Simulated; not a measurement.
## CoO2: one input, then a changed one

The geometry is COD entry 1522027, unchecked; take it as a test cell.

First run: DFT, PBE, all-electron PAW with datasets made for the crystal, scalar-relativistic.

Command: `dft run input.yaml --threads 1 --pin off --max-ram 6144MiB --backend cpu --events-out ev --progress --plain --runs-dir out` The run took 2.5 min on 1 thread of Arm Neoverse V2, on a shared host.

```yaml
crystal:
  lattice:
    - [2.8207980692, 0.0, 0.0]
    - [-1.4103990346, 2.4428827869, 0.0]
    - [0.0, 0.0, 4.2403]
  atoms:
    - { symbol: Co, position: [0.0, 0.0, 0.0], spin: 2.0 }
    - { symbol: O, position: [0.3333333333, 0.6666666667, 0.2] }
    - { symbol: O, position: [0.6666666667, 0.3333333333, 0.8] }
magnetization:
  spin_polarized: true
kpoints:
  mp_grid: { grid: [17, 17, 10] }
  band_path:
    path:
      - [0.0, 0.0, 0.0]
      - [0.5, 0.0, 0.0]
      - [0.3333333333, 0.3333333333, 0.0]
      - [0.0, 0.0, 0.0]
      - [0.0, 0.0, 0.5]
      - [0.5, 0.0, 0.5]
      - [0.3333333333, 0.3333333333, 0.5]
      - [0.0, 0.0, 0.5]
      - [0.5, 0.0, 0.5]
    npoints: 8
scf:
  occupations: { method: fermi_dirac, width: 0.05 }
hamiltonian:
  xc: pbe
  pseudopotentials: { kind: all_electron, datasets: crystal }
output:
  forces: true
  stress: true
  eigenvalues: true
  efg: { contact_densities: true }
```

Result: converged; pressure 13.37 GPa; largest force 1.391 eV/Å; moment 0.69 μB; 12 SCF iterations.

Semilocal functionals without U often leave such compounds metallic or with too small a gap, and the real magnetic order may differ.

The input is then changed:

```diff
@@ -25,5 +25,6 @@
     npoints: 8
 scf:
-  occupations: { method: fermi_dirac, width: 0.05 }
+  occupations: { method: gaussian, width: 0.15 }
+  convergence: { dr2_threshold: 1.0e-06 }
 hamiltonian:
   xc: pbe
@@ -34,3 +35,5 @@
   eigenvalues: true
   efg: { contact_densities: true }
+basis:
+  xc_grid: 4
```

Task: What does the second run give?

Result: It converged; energy at zero smearing +0.1 meV/atom from the first run; pressure 13.40 GPa; largest force 1.392 eV/Å; moment 0.69 μB; 11 SCF iterations.
